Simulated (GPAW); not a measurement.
Crystal: C.

```
C
1.0
     2.52210    0.00000    0.00000
    -1.26105    2.18420    0.00000
     0.00000    0.00000    8.23710
C
8
Cartesian
  1.2611 0.7281 6.9501
  0.0000 1.4561 2.8315
  1.2611 0.7281 5.4056
  0.0000 1.4561 1.2870
  0.0000 0.0000 7.4649
  0.0000 0.0000 3.3463
  0.0000 0.0000 4.8908
  0.0000 0.0000 0.7722
```

This is a hexagonal form of diamond, not graphite.

```yaml
Program: GPAW 26.7.0
Task: relaxation of cell and atoms
Functional: BP86
Potentials_or_basis: PAW data sets generated in the run's folder for this functional
Cutoff: 800 eV
Basis: pw
k_mesh: 7 × 7 × 2
Occupations: fermi-dirac, width 0.05 eV
Spin: no spin polarisation
```

At the start: pressure 4.8 GPa; volume 5.67 Å³/atom.

Q: Where does the relaxation end?

A: Over 7 steps the energy falls by 3.7 meV/atom and the volume is 5.74 Å³/atom (+1.1 %); space group P6_3/mmc (No. 194, to 0.05 Å).

The path:
```tsv
step	energy change (eV)	largest force (eV/Å)	pressure (GPa)	volume (Å³)
1	0.0000	0.3321	4.83	45.38
2	-0.0108	0.0915	4.38	45.42
3	-0.0157	0.0610	3.71	45.49
4	-0.0201	0.1263	2.76	45.59
5	-0.0266	0.1402	0.88	45.78
6	-0.0291	0.0706	-0.09	45.88
7	-0.0295	0.0132	-0.23	45.90
```

Final structure:
```xyz
8
Lattice="2.5236 0.0000 0.0000 -1.2618 2.1855 0.0000 0.0000 0.0000 8.3219" Properties=species:S:1:pos:R:3 pbc="T T T"
C     1.2618    0.7285    7.0281
C     0.0000    1.4570    2.8672
C     1.2618    0.7285    5.4547
C     0.0000    1.4570    1.2938
C     0.0000    0.0000    7.5484
C     0.0000    0.0000    3.3875
C     0.0000    0.0000    4.9344
C     0.0000    0.0000    0.7734
```

Caveat: the k mesh is coarse; the real-space grid changes only in steps as the cell moves.

Time and hardware: the BP86 cell relaxation behind this (8 atoms in its input) took 2 min (wall time) on one thread of AMD EPYC 7B13 (Zen 3). The host was shared with other jobs, which can slow a run.
